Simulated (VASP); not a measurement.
Set up this calculation in VASP 6.6.1, as the native input.

```
Task                   : single point
Functional             : PBE
Potentials or basis    : VASP PAW PBE potentials, release 64 (H, C, N, O)
Cutoff                 : 520 eV
k mesh                 : 4 × 4 × 5
Occupations            : fermi-dirac, width 0.02 eV
Spin                   : no spin polarisation
Dipole correction      : no
Further INCAR settings : LREAL = Auto; ALGO = Normal; EDIFF = 1e-06; NBANDS = 38
```

The structure of H4CN2O lies in POSCAR:

```
H4CN2O
1.0
    5.5780000000      0.0000000000      0.0000000000
    0.0000000000      5.5780000000      0.0000000000
    0.0000000000      0.0000000000      4.6860000000
H C N O
8 2 4 2
Direct
    0.2596996520      0.7596996520      0.2842979232
    0.7596996520      0.7403003480      0.7157020768
    0.7403003480      0.2403003480      0.2842979232
    0.2403003480      0.2596996520      0.7157020768
    0.1437045247      0.6437045247      0.9628601943
    0.6437045247      0.8562954753      0.0371398057
    0.8562954753      0.3562954753      0.9628601943
    0.3562954753      0.1437045247      0.0371398057
    0.0000000000      0.5000000000      0.3302327991
    0.5000000000      0.0000000000      0.6697672009
    0.1460149353      0.6460149353      0.1803508695
    0.6460149353      0.8539850647      0.8196491305
    0.8539850647      0.3539850647      0.1803508695
    0.3539850647      0.1460149353      0.8196491305
    0.0000000000      0.5000000000      0.6017620048
    0.5000000000      0.0000000000      0.3982379952
```

The cell isn't the ideal one: ions relaxed at fixed cell.

One way to write it, as run:

INCAR

```
ALGO = Normal ; EDIFF = 1E-6
ENCUT = 520 ; GGA = PE
ISIF = 2 ; ISMEAR = -1
LASPH = T ; LCHARG = F
LREAL = Auto ; LWAVE = F
NBANDS = 38 ; NELM = 100
PREC = Accurate ; SIGMA = 0.02
```

KPOINTS

```
k-points
0
Gamma
  4 4 5
```

Potentials or basis: VASP PAW PBE potentials, release 64 (H, C, N, O).

Run with:

```bash
$ cat potpaw_PBE.64/H/POTCAR potpaw_PBE.64/C/POTCAR potpaw_PBE.64/N/POTCAR potpaw_PBE.64/O/POTCAR > POTCAR
$ mpirun -np 1 vasp_std > vasp.out
```

Results of the run:

| Item | Value |
| --- | --- |
| Pressure | 1.0 GPa |
| Largest force | 0.324 eV/Å |
| Band gap on the k mesh | 5.12 eV, direct |

Caveat: an odd mesh through Γ misses points on the zone boundary, where band edges often lie.

Wall time 3.1 min on 1 thread of Intel(R) Xeon(R) Platinum 8488C (Sapphire Rapids), on a shared host, peak memory 0.26 GiB.
